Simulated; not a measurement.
Al2O3 (C2/c) from a database structure, relaxed with r2SCAN. Space group C2/c (No. 15), monoclinic; conventional cell a = 8.739 Å, b = 5.705 Å, c = 5.090 Å, β = 114.4°, 11.55 Å³ an atom. Around Al lie 5 O at 1.76–1.99 Å; around O lie 3 Al at 1.76–1.88 Å; around O lie 4 Al at 1.86–1.99 Å.

```xyz
10
Lattice="4.3693 -2.8526 0.0247 4.3693 2.8526 0.0247 -2.1310 0.0000 4.6229" Properties=species:S:1:pos:R:3 pbc="T T T"
Al    0.2079    0.5187    2.6890
Al    6.3997   -0.5187    1.9833
Al    1.2734   -0.5187    0.3775
Al    5.3342    0.5187    4.2948
O     1.7554    0.6225    1.6312
O     3.8366    2.6160    1.1804
O     5.9178    0.6225    0.7297
O     4.8522   -0.6225    3.0411
O     2.7710   -2.6160    3.4919
O     0.6898   -0.6225    3.9426
```

3 runs of the program on this cell differ in the functional (and in the settings that go with it). Levels are in eV from each run's valence top; v1 is the last filled band, c1 the first empty one.

Run A, mean stress 0.0 GPa (compression positive):

| point | v5 | v3 | v1 | c1 | c2 | c3 |
| --- | --- | --- | --- | --- | --- | --- |
| Γ | -0.98 | -0.65 | -0.01 | 5.43 | 9.28 | 10.18 |
| C | -1.31 | -0.58 | -0.44 | 8.27 | 8.67 | 8.98 |
| Y₂ | -1.33 | -0.51 | -0.30 | 8.34 | 8.35 | 9.48 |

Run B, mean stress -0.2 GPa (compression positive):

| point | v5 | v3 | v1 | c1 | c2 | c3 |
| --- | --- | --- | --- | --- | --- | --- |
| Γ | -1.01 | -0.64 | -0.01 | 6.54 | 10.40 | 11.28 |
| C | -1.27 | -0.60 | -0.44 | 9.43 | 9.79 | 10.17 |
| Y₂ | -1.29 | -0.50 | -0.30 | 9.48 | 9.51 | 10.66 |

Run C, mean stress -0.3 GPa (compression positive):

| point | v5 | v3 | v1 | c1 | c2 | c3 |
| --- | --- | --- | --- | --- | --- | --- |
| Γ | -1.01 | -0.64 | -0.01 | 7.29 | 11.18 | 12.05 |
| C | -1.27 | -0.61 | -0.44 | 10.20 | 10.56 | 10.94 |
| Y₂ | -1.29 | -0.50 | -0.30 | 10.24 | 10.28 | 11.43 |

Q: Match the runs to r2SCAN, HSE06, PBE0.

A: A is r2SCAN, B is HSE06, C is PBE0. In order of the gap: r2SCAN 5.43, HSE06 6.54, PBE0 7.29 eV.

Calculated for a static, non-magnetic cell.

The program warns that its thresholds are loose for a hybrid's stress.

The meshes of the hybrids are coarse, so their gaps aren't converged to the digits shown.

Wall times with 10 atoms in the input: PBE band structure, 5.3 s; r2SCAN single point, 8.8 s; PBE relaxation, 19 s; r2SCAN relaxation, 41 s; HSE06 single point, 71 s; PBE0 single point, 71 s. They ran on 4 threads of Arm Neoverse V2. Launch command: `dft run input.yaml --threads 4 --pin off --max-ram 6451MiB --backend cpu --events-out ev --progress --plain --runs-dir out`. The times give a sense of scale, and aren't a controlled comparison. The hosts were shared with other jobs. The program was a development build.
